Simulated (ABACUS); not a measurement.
Bi2O3:

```xyz
5
Lattice="3.8535 0.0000 0.0000 -1.9268 3.3372 0.0000 0.0000 0.0000 5.9273" Properties=species:S:1:pos:R:3 pbc="T T T"
Bi    0.0000    2.2248    1.4434
Bi    1.9268    1.1124    4.4839
O     0.0000    0.0000    0.0000
O     0.0000    2.2248    3.7432
O     1.9268    1.1124    2.1841
```

Measurements of this composition are mostly on another form, of space group No. 14.

* Program: ABACUS 3.10.1
* Task: single point
* Functional: PBE
* Potentials or basis: PseudoDojo NC SR 0.4.1 PBE standard
* Cutoff: 1143 eV
* Density cutoff: 4572 eV
* Basis: plane waves
* k mesh: 8 × 8 × 5
* Occupations: fermi-dirac, width 0.05 eV
* Spin: no spin polarisation

On this cell: pressure 5.1 GPa; largest force 0.267 eV/Å; band gap on the k mesh 1.32 eV, indirect (least direct gap 1.75 eV).

The same run follows on a disturbed copy (atoms moved at random, drawn with an rms of 0.05 Å):

```xyz
5
Lattice="3.8535 0.0000 0.0000 -1.9268 3.3372 0.0000 0.0000 0.0000 5.9273" Properties=species:S:1:pos:R:3 pbc="T T T"
Bi    0.0050    2.2206    1.4733
Bi    1.9433    1.0996    4.5073
O    -0.0064    0.0334   -0.0493
O    -0.0066    2.1975    3.7802
O     1.9076    1.0734    2.1801
```

Question: What changes?

Answer: The energy moves by +4.9 meV/atom; pressure 5.4 GPa; largest force 0.376 eV/Å; band gap on the k mesh 1.30 eV, indirect (least direct gap 1.74 eV).

Forces on the atoms (eV/Å):
```
Bi  -0.050 -0.171 -0.293
Bi  -0.072 -0.088  0.358
O   -0.058 -0.199  0.273
O    0.055  0.174 -0.324
O    0.125  0.284 -0.014
```

Stress tensor (GPa, compression positive):
```
 5.23 -0.10 -0.05
-0.10  5.70  0.10
-0.05  0.10  5.25
```

Caveats: spin-orbit coupling is left out, which as a rule narrows the gap of such compounds by several tenths of an eV; an odd mesh through Γ misses points on the zone boundary, where band edges often lie.

Time and hardware: of two timed runs behind this (PBE single point; inputs of 5 atoms), the shorter took 27 s of wall time and the longer 84 s, on 4 MPI ranks of AMD EPYC 9R45 (Zen 5). Launch command: `OMP_NUM_THREADS=1 mpirun -np 4 abacus > log`. The hosts were shared, so the times are rough.
